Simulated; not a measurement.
**Computed properties of LiGaO₂**

```
Li Ga O
1.0
     1.47521    0.85171    4.88470
    -1.47521    0.85171    4.88470
     0.00000   -1.70342    4.88470
Li Ga O
1 1 2
Direct
  0.00000 0.00000 0.00000
  0.50000 0.50000 0.50000
  0.75852 0.75852 0.75852
  0.24148 0.24148 0.24148
```

Atoms are numbered in the order listed.

The conventional cell has a = 2.950 Å, b = 2.950 Å, c = 14.654 Å, α = 90.00°, β = 90.00°, γ = 120.00°. Around Li (atom 1) lie 6 O at 2.17 Å. Ga (atom 2) has 6 O at 2.03 Å as nearest neighbours. Around O (atom 3) lie 3 Ga at 2.03 Å and 3 Li at 2.17 Å.

Structure from Materials Project entry mp-8002 (possibly hypothetical), not relaxed further.

Levels of theory: DFT, PBEsol, all-electron LAPW, scalar-relativistic; DFT, PBEsol, PAW with the program's default frozen-core files, scalar-relativistic.

For LAPW: a Γ-centred 9×9×9 k mesh, Fermi–Dirac smearing of 0.01 eV, basis error target 0.5 meV/atom, no spin polarisation. PAW takes a cutoff of 420 eV at this cell (files made with PBE, cores remade for this functional). The runs share mesh, smearing and spin set-up. Values come from LAPW unless marked.

| Item | Value |
| --- | --- |
| Pressure at this cell | -6.14 GPa |
| Band gap | 3.67 eV, indirect from the line Γ–S0 (0.343, -0.343, 0) to Γ |
| Stress xx, yy, zz (compression positive) | -6.50, -6.50, -5.44 GPa |
| Largest force | 0.245 eV/Å on O3 |
| Smallest direct gap on the path | 3.87 eV |
| Löwdin charges (with 0.12 e of the cell spilling out of the atomic basis, so their sizes and signs hang on that basis) | Li1 0.77, Ga2 0.89, O3 -0.77 e |
| Bader charges (from the PAW run) | Li1 +0.89, Ga2 +1.82, O3 -1.36 e |
| Volume per atom | 9.21 Å³ |

Of two timed runs behind this (inputs of 4 atoms), the shorter took 38 s of wall time and the longer 65 s, on one thread (processor not recorded). Launch command: `dft run input.yaml --threads 1 --pin off --max-ram 3072MiB --backend cpu --events-out ev --progress --plain --runs-dir out`. The program was a development build.
